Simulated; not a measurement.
What does this script print? It uses an electronic-structure code, Python API.

`lattice_srbr2.py`:
```python
"""Relaxed cell of SrBr2 under several functionals."""

from dataclasses import dataclass

import dft
import numpy as np


@dataclass
class Options:
    kgrid: tuple[int, ...] = (4, 4, 6)
    occupations: str = "fixed"


settings = Options()

def edges_and_angles(cell):
    cell = np.asarray(cell)
    a, b, c = np.linalg.norm(cell, axis=1)
    cosines = cell[1] @ cell[2] / (b * c), cell[0] @ cell[2] / (a * c), cell[0] @ cell[1] / (a * b)
    return (a, b, c, *np.degrees(np.arccos(cosines)))

structure = (
    dft.Lattice.from_parameters(7.108186, 7.108186, 4.675604, alpha=90.0, beta=90.0, gamma=90.0)
    .atom("Sr", (0.0, 0.0, 0.0))
    .atom("Sr", (0.5, 0.5, 0.5))
    .atom("Br", (0.30385, 0.30385, 0.0))
    .atom("Br", (0.69615, 0.69615, 0.0))
    .atom("Br", (0.19615, 0.80385, 0.5))
    .atom("Br", (0.80385, 0.19615, 0.5))
)

model = (
    structure.calculation()
    .basis(41 * dft.Ry)
    .kpoints(*settings.kgrid)
    .occupations(settings.occupations)
    .relax(cell=True)
)

levels = [("pbesol", "none"), ("pbesol", "d3bj"), ("blyp", "d3bj")]
print("level            a       b       c    alpha   beta  gamma  V/atom  steps")
for name, dispersion in levels:
    seen = []
    run = model.functional(name, dispersion=dispersion).session().plan()
    result = run.execute(on_event=lambda e: seen.append(e) if e["event"] == "relax_step" else None)
    cell = result.lattice.cell_ang
    label = name if dispersion == "none" else f"{name}+{dispersion}"
    print("{:13s} {:7.4f} {:7.4f} {:7.4f} {:6.2f} {:6.2f} {:6.2f}".format(label, *edges_and_angles(cell)), f"{abs(np.linalg.det(cell)) / len(result.lattice.sites):7.3f} {len(seen):5d}")
```

Running `python lattice_srbr2.py` prints:
```text
level            a       b       c    alpha   beta  gamma  V/atom  steps
pbesol         7.0223  7.0223  4.6258  90.00  90.00  90.00  38.018     4
pbesol+d3bj    6.9242  6.9242  4.5851  90.00  90.00  90.00  36.639     5
blyp+d3bj      7.0156  7.0156  4.6632  90.00  90.00  90.00  38.253     5
```

From smallest to largest: PBEsol+D3BJ (36.64 Å³ an atom, -6.9 % against the start), PBEsol (38.02 Å³ an atom, -3.4 % against the start) and BLYP+D3BJ (38.25 Å³ an atom, -2.8 % against the start). The spread is 4.4 % in volume.

This cell is a computed structure, which may not be the phase found in nature. Hardware and time: 2.8 min on 1 thread of Arm Neoverse V1, with other jobs on the host, peak memory 0.67 GiB.
